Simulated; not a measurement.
# PbF2 (Fluorocronite) (Fm-3m): settings compared

Aim: see how the results for PbF2 (Fluorocronite) move with the level of theory and the settings. Levels: r2SCAN, PBE. Tasks: band structure.

Everything below comes from runs of the program. Logs are shortened: lines on timing, memory, paths and dates and some standing lists are left out, and cuts for length are marked.

### 1 Starting point

It takes space group Fm-3m (No. 225, cubic). The conventional cell has a = 5.927 Å, b = 5.927 Å, c = 5.927 Å, α = 90.00°, β = 90.00°, γ = 90.00°. Pb (site symmetry m-3m) has 8 F at 2.57 Å as nearest neighbours. Around F (site symmetry -43m) lie 4 Pb at 2.57 Å.

### 2 Band structure, r2SCAN, spin-orbit coupling, no magnetisation

input.yaml reads:

```yaml
crystal:
  lattice:
    - [0.0, 2.96366, 2.96366]
    - [2.96366, 0.0, 2.96366]
    - [2.96366, 2.96366, 0.0]
  atoms:
    - { symbol: Pb, position: [0.0, 0.0, 0.0] }
    - { symbol: F, position: [0.75, 0.75, 0.75] }
    - { symbol: F, position: [0.25, 0.25, 0.25] }
hamiltonian:
  xc: r2scan
  pseudopotentials: { kind: paw_fr }
magnetization:
  noncollinear: true
  spin_orbit: true
kpoints:
  mp_grid: { grid: [6, 6, 6] }
  band_path:
    path:
      - [[0.0, 0.0, 0.0], [0.5, 0.0, 0.5], [0.5, 0.25, 0.75], [0.375, 0.375, 0.75], [0.0, 0.0, 0.0], [0.5, 0.5, 0.5], [0.625, 0.25, 0.625], [0.5, 0.25, 0.75], [0.5, 0.5, 0.5], [0.375, 0.375, 0.75]]
      - [[0.625, 0.25, 0.625], [0.5, 0.0, 0.5]]
    npoints: 14
scf:
  occupations: { method: fermi_dirac, width: 0.05 }
  n_extra_bands: 7
output:
  forces: true
  stress: true
  eigenvalues: true
  fatbands: true
```

Potentials or basis: built-in PAW.

On the command line:

```console
$ dft run input.yaml --threads 2 --pin off --max-ram 5632MiB --backend cpu --events-out ev --progress --plain --runs-dir out
```

The log of the run:

```text
Warning: RAYON_NUM_THREADS=2 ignored (pool sized by the plan → 2); use --threads N
scf.n_extra_bands = 7 over 28 filled bands (N_el = 28.0): the run solves 35 bands
Engine: dft, x86_64-unknown-linux-gnu
Pseudopotentials: kind: paw_fr
Pseudopotential: Pb, paw_fr, valence charge 14, recommended cutoff 500 eV (meta_gga), Pb.paw#standard-fr
Pseudopotential: F, paw_fr, valence charge 7, recommended cutoff 500 eV (meta_gga), F.paw#standard-fr
Functional definition: r2SCAN
  parameter k0 = 0.174
  parameter k1 = 0.065
  parameter a1 = 4.9479
  exchange = r2scan_x(k0 = k0, k1 = k1, a1 = a1)
  correlation = r2scan_c
non-collinear run that drives no moment, with spin-orbit: no starting moment large enough to seed its density (crystal.atoms[].spin), no starting occupations that ask for one, no magnetisation constraint and no magnetic field, so the semilocal B_xc is pinned to zero
Crystal: 3 atoms, lattice volume = 52.061 Å³
Basis set: ecut = 500 eV, 1363 PW (Γ), exchange–correlation on 128×128×128 points (64 copies of the dense FFT grid, shifted against one another)
Bands: 35, of which v1, the nominal top of the filled ones, is band 28 counted from 1 (27 counted from 0)
Symmetry: 48 space group operations + 48 with time reversal
Magnetic group: BNS 225.117 (UNI 1619), of the structure as read, at distance tolerance 3.7e-5 Å
k-points: 16 of 216
Projection manifold: j_resolved (fully-relativistic pseudo-atomic orbitals)
Non-local potential: Pb, projectors of the file, l = 0: 2, l = 1: 4, l = 2: 4, l = 3: 4
Non-local potential: F, projectors of the file, l = 0: 2, l = 1: 4, l = 2: 2
PAW form: soft (Blöchl's): semilocal exchange-correlation on the pseudo side does not see the compensation charge
PAW frozen core: Pb, regenerated for the run's functional (the file was generated under x = pbe(κ = 0.804, μ = 0.2195149727645171), c = pbe(β = 0.06672455060314922))
PAW frozen core: F, regenerated for the run's functional (the file was generated under x = pbe(κ = 0.804, μ = 0.2195149727645171), c = pbe(β = 0.06672455060314922))
PAW one-centre angular grid: Pb, 590 points (default); XC on 303 of its mesh's 2897 points in the sphere
PAW one-centre angular grid: F, 302 points (default); XC on 160 Gauss nodes
Initial density: superposition of atomic densities (chi_scale 0.1, normalization cell, long waves kept (reshape's long-wave potential 0.01 eV rms))
Initial wavefunctions: pseudopotential atomic-orbital guess
Functional: x = r2scan, c = r2scan; τ floored in thin density (d = 2e-4 eV/Å³)
SCF iter   1: F=—  HF=-13508.928070 eV  |F-HF|=—  |Δ(HF+E_count)|=         —  Δρ=6.59e-2  dr2=1.96e0  dr2_τ=2.64e-3  dr2_m=0.00e0 (ungated)  ethr=3.10e-3  |M|=0.00e0 ∫|m|=0.00e0 μB  |m|>n=0.0e0 m-floor=0.0e0 τ_xc=0.0e0  β_m=0.30  ⟨swp⟩=10.2  Hψ=3115  notcnv=0  defer=2
preconditioner: auto → none  [insulator: Δε(μ)=3.688 eV  Ē_g=17.733 eV  σ=0.050 eV  W_gap=1.00  n_scr=14 (ndim 8)  ℏωp=27.2 eV  f_vac=0.064  D(μ)=0.00/eV (n_scr^D=0)  ε∞_Penn≈3.4]
SCF iter   2: F=—  HF=-13508.390844 eV  |F-HF|=—  |Δ(HF+E_count)|=   5.37e-1  Δρ=2.49e-2  dr2=3.39e-1  dr2_τ=7.45e-3  dr2_m=0.00e0 (ungated)  ethr=3.10e-3  |M|=0.00e0 ∫|m|=0.00e0 μB  |m|>n=0.0e0 m-floor=0.0e0 τ_xc=0.0e0  β_m=0.37  ⟨swp⟩=3.0  Hψ=1260  notcnv=0  defer=18
SCF iter   3: F=—  HF=-13508.363439 eV  |F-HF|=—  |Δ(HF+E_count)|=   2.74e-2  Δρ=1.30e-2  dr2=4.83e-2  dr2_τ=1.84e-3  dr2_m=0.00e0 (ungated)  ethr=1.21e-3  |M|=0.00e0 ∫|m|=0.00e0 μB  |m|>n=0.0e0 m-floor=0.0e0 τ_xc=0.0e0  β_m=0.44  ⟨swp⟩=3.0  Hψ=1260  notcnv=0  defer=18
SCF iter   4: F=—  HF=-13508.397286 eV  |F-HF|=—  |Δ(HF+E_count)|=   3.38e-2  Δρ=5.45e-3  dr2=7.29e-3  dr2_τ=2.07e-4  dr2_m=0.00e0 (ungated)  ethr=1.73e-4  |M|=0.00e0 ∫|m|=0.00e0 μB  |m|>n=0.0e0 m-floor=0.0e0 τ_xc=0.0e0  β_m=0.63  ⟨swp⟩=3.0  Hψ=1114  notcnv=0  defer=18
SCF iter   5: F=—  HF=-13508.404545 eV  |F-HF|=—  |Δ(HF+E_count)|=   7.26e-3  Δρ=2.74e-4  dr2=1.44e-5  dr2_τ=5.76e-7  dr2_m=0.00e0 (ungated)  ethr=2.60e-5  |M|=0.00e0 ∫|m|=0.00e0 μB  |m|>n=0.0e0 m-floor=0.0e0 τ_xc=0.0e0  β_m=0.77  ⟨swp⟩=2.0  Hψ=860  notcnv=0  defer=18
SCF iter   6: F=—  HF=-13508.404562 eV  |F-HF|=—  |Δ(HF+E_count)|=   1.69e-5  Δρ=6.25e-5  dr2=1.83e-6  dr2_τ=3.16e-8  dr2_m=0.00e0 (ungated)  ethr=5.15e-8  |M|=0.00e0 ∫|m|=0.00e0 μB  |m|>n=0.0e0 m-floor=0.0e0 τ_xc=0.0e0  β_m=0.85  ⟨swp⟩=2.0  Hψ=993  notcnv=0  defer=18
SCF iter   7: F=-13508.404562 eV  HF=-13508.404562 eV  |F-HF|=1.92e-9  |Δ(HF+E_count)|=   1.27e-7  Δρ=3.44e-6  dr2=3.00e-9  dr2_τ=1.07e-10  dr2_m=0.00e0 (ungated)  ethr=3.57e-10  |M|=0.00e0 ∫|m|=0.00e0 μB  |m|>n=0.0e0 m-floor=0.0e0 τ_xc=0.0e0  ⟨swp⟩=10.7  Hψ=3089  notcnv=0
SCF 1 converged in 7 iterations: F = -13508.404562 eV  dr2 = 3.00e-9
NSCF: frozen V_eff on 142 k-points
SCF converged after 7 iterations
Magnetization: |M| = 0.0000 μB,  M = (+0.0000, +0.0000, +0.0000) μB
Absolute magnetization: 0.0000 μB (∫|m|)
  site 0: m = (+0.0000, +0.0000, +0.0000) μB, |m| = 0.0000 μB  (R = 1.06 Å)
  site 1: m = (+0.0000, +0.0000, +0.0000) μB, |m| = 0.0000 μB  (R = 1.06 Å)
  site 2: m = (+0.0000, +0.0000, +0.0000) μB, |m| = 0.0000 μB  (R = 1.06 Å)
Free energy (F): -13508.404562 eV
Harris-Foulkes:  -13508.404562 eV  (|F-HF|=1.92e-9)
Internal energy: -13508.404562 eV  (E = F + TS)
E sigma→0 (E₀):  -13508.404562 eV
Fermi energy:    6.956112 eV
--- Per-component energies (eV) ---
  E_band       = -145.349596
  E_kinetic    = 701.447723
  E_local      = -2258.531225  (includes V_loc(G=0)·N_el)
  E_nonlocal   = 496.917503
  E_hartree    = 869.500078
  E_xc         = -368.379586
  E_vxc        = -379.294671  (∫ρ·V_xc dr)
  E_paw        = -10801.334042  (= ΣΔE_a)
  E_vpaw       = -472.409578  (= ΣTr[D̂ρ^β])
  E_aug_tail   = 0.002164  (compensation charges beyond the density's cutoff)
  E_vtau       = 27.519317  (kinetic-family band-sum trace: ∫τ·v_τ [+ j·A + Jᵃ·Aᵃ] dr)
  E_ewald      = -2148.900692
  E_core_change = 0.873514  (= ΣΔE_core)
  E_smearing   = -0.000000  (= −TS)
  E_closure    = -0.000000  (closes the sum)
  Σ components = -13508.404562   (vs F -13508.404562, Δ=0.00e0)
--- Forces (eV/Å), atoms counted from 1 ---
  atom   1  Pb    -0.00000000     0.00000000     0.00000000
  atom   2  F     -0.00000000     0.00000000    -0.00000000
  atom   3  F     -0.00000000     0.00000000    -0.00000000
  max |Σ_I F_I| component: 9.25e-18 eV/Å
--- Stress (GPa, compression-positive) ---
       -0.357847       0.000000      -0.000000
        0.000000      -0.357847       0.000000
       -0.000000       0.000000      -0.357847
  P = ⅓ Tr σ = -0.3578 GPa (-3.578 kbar)
--- Band table (eV; the first three rows and the last of 16) ---
  k-point 0: bands = ["-17.7903", "-17.7903", "-17.2078", "-17.2078", "-11.7273", "-11.7273", "-11.7273", "-11.7273", "-9.1853", "-9.1853", "-9.1465", "-9.1465", "-9.1465", "-9.1465", "0.1488", "0.1488", "1.9556", "1.9556", "1.9556", "1.9556", "1.9598", "1.9598", "2.3435", "2.3435", "2.4966", "2.4966", "2.4966", "2.4966", "10.1408", "10.1408", "12.6109", "12.6109", "12.6109", "12.6109", "15.3562"]
  k-point 1: bands = ["-17.7420", "-17.7420", "-17.2514", "-17.2514", "-11.7259", "-11.7259", "-11.7032", "-11.7032", "-9.1685", "-9.1685", "-9.1359", "-9.1359", "-9.1245", "-9.1245", "-0.3490", "-0.3490", "1.7737", "1.7737", "1.8905", "1.8905", "1.9220", "1.9220", "2.3685", "2.3685", "2.4432", "2.4432", "3.1675", "3.1675", "10.0354", "10.0354", "11.9962", "11.9962", "12.8451", "12.8451", "16.8766"]
  k-point 2: bands = ["-17.6259", "-17.6259", "-17.3555", "-17.3555", "-11.7231", "-11.7231", "-11.6575", "-11.6575", "-9.1658", "-9.1658", "-9.1141", "-9.1141", "-9.0499", "-9.0499", "-1.0126", "-1.0126", "1.5296", "1.5296", "1.7594", "1.7594", "1.8608", "1.8608", "2.3180", "2.3180", "2.3324", "2.3324", "4.1496", "4.1496", "9.7353", "9.7353", "11.9227", "11.9227", "13.3328", "13.3328", "18.1007"]
  k-point 15: bands = ["-17.5058", "-17.5058", "-17.4517", "-17.4517", "-11.6867", "-11.6867", "-11.6389", "-11.6389", "-9.1196", "-9.1196", "-9.0771", "-9.0771", "-9.0218", "-9.0218", "-1.7705", "-1.7705", "0.7543", "0.7543", "1.3114", "1.3114", "2.2754", "2.2754", "2.8106", "2.8106", "2.9220", "2.9220", "4.6060", "4.6060", "9.8134", "9.8134", "11.9592", "11.9592", "12.8124", "12.8124", "14.8079"]
```

Wall time 26 s (2 threads of Intel Xeon Platinum 8375C at 2.90GHz (Ice Lake), shared host); peak memory 0.74 GiB.

What came out:

* Free energy: -13508.4046 eV
* Pressure: -0.4 GPa
* Band gap on the k mesh: 4.56 eV, indirect (least direct gap 4.66 eV)
* Band gap along the path: 4.52 eV, indirect (least direct gap 4.66 eV)

Levels at the corners of the path, in eV from the valence-band top:
```csv
point,band 26,band 27,band 28,band 29,band 30,band 31
Γ,-2.14,-2.14,-2.14,5.50,5.50,7.97
X,-1.75,-0.14,-0.14,4.52,4.52,7.81
W,-1.71,0.00,0.00,5.48,5.48,7.07
K,-1.78,-0.04,-0.04,5.22,5.22,7.11
Γ,-2.14,-2.14,-2.14,5.50,5.50,7.97
L,-2.35,-0.07,-0.07,4.99,4.99,7.41
U,-1.78,-0.04,-0.04,5.22,5.22,7.11
W,-1.71,0.00,0.00,5.48,5.48,7.07
L,-2.35,-0.07,-0.07,4.99,4.99,7.41
K,-1.78,-0.04,-0.04,5.22,5.22,7.11
U,-1.78,-0.04,-0.04,5.22,5.22,7.11
X,-1.75,-0.14,-0.14,4.52,4.52,7.81
```

Caveat: the PAW data sets come from PBE, with cores solved anew for the run's functional, which leaves a small shift of forces and pressure. r2SCAN opens gaps a little over a GGA but as a rule still falls short of measured ones.

### 3 Band structure, PBE

input.yaml, as its differences from that of step 2:

```diff
@@ -10,9 +10,6 @@
 hamiltonian:
-  xc: r2scan
-  pseudopotentials: { kind: paw_fr }
-magnetization:
-  noncollinear: true
-  spin_orbit: true
+  xc: pbe
+  pseudopotentials: { kind: paw }
 kpoints:
-  mp_grid: { grid: [6, 6, 6] }
+  mp_grid: { grid: [8, 8, 8] }
   band_path:
@@ -29,2 +26,2 @@
   eigenvalues: true
-  fatbands: true
+  fatbands: false
```

Potentials or basis: built-in PAW.

On the command line:

```console
$ dft run input.yaml --threads 2 --pin off --max-ram 5632MiB --backend cpu --events-out ev --progress --plain --runs-dir out
```

Wall time 0.81 s (2 threads of AMD EPYC 9R45 (Zen 5), shared host); peak memory 0.47 GiB.

Results (log left out):

| Item | Value |
| --- | --- |
| Free energy | -13524.6958 eV |
| Pressure | 2.7 GPa |
| Band gap on the k mesh | 4.42 eV, indirect (least direct gap 4.57 eV) |
| Band gap along the path | 4.42 eV, indirect (least direct gap 4.57 eV) |

Levels at the corners of the path, in eV from the valence-band top:
```tsv
point	band 12	band 13	band 14	band 15	band 16	band 17
Γ	-1.99	-1.99	-1.99	6.78	6.78	6.78
X	-1.57	-1.57	-0.15	4.42	7.90	7.90
W	-1.63	-1.50	0.00	6.06	6.06	7.49
K	-1.72	-1.58	-0.03	5.32	6.68	7.89
Γ	-1.99	-1.99	-1.99	6.78	6.78	6.78
L	-2.16	-2.16	-0.03	5.03	7.67	7.67
U	-1.72	-1.58	-0.03	5.32	6.68	7.89
W	-1.63	-1.50	0.00	6.06	6.06	7.49
L	-2.16	-2.16	-0.03	5.03	7.67	7.67
K	-1.72	-1.58	-0.03	5.32	6.68	7.89
U	-1.72	-1.58	-0.03	5.32	6.68	7.89
X	-1.57	-1.57	-0.15	4.42	7.90	7.90
```

Caveat: the pressure holds a Pulay correction of +0.5 GPa for the finite cutoff; spin-orbit coupling is left out, which as a rule narrows the gap of such compounds by several tenths of an eV. Expect the measured gap to be larger: semilocal functionals such as PBE lack the derivative discontinuity.
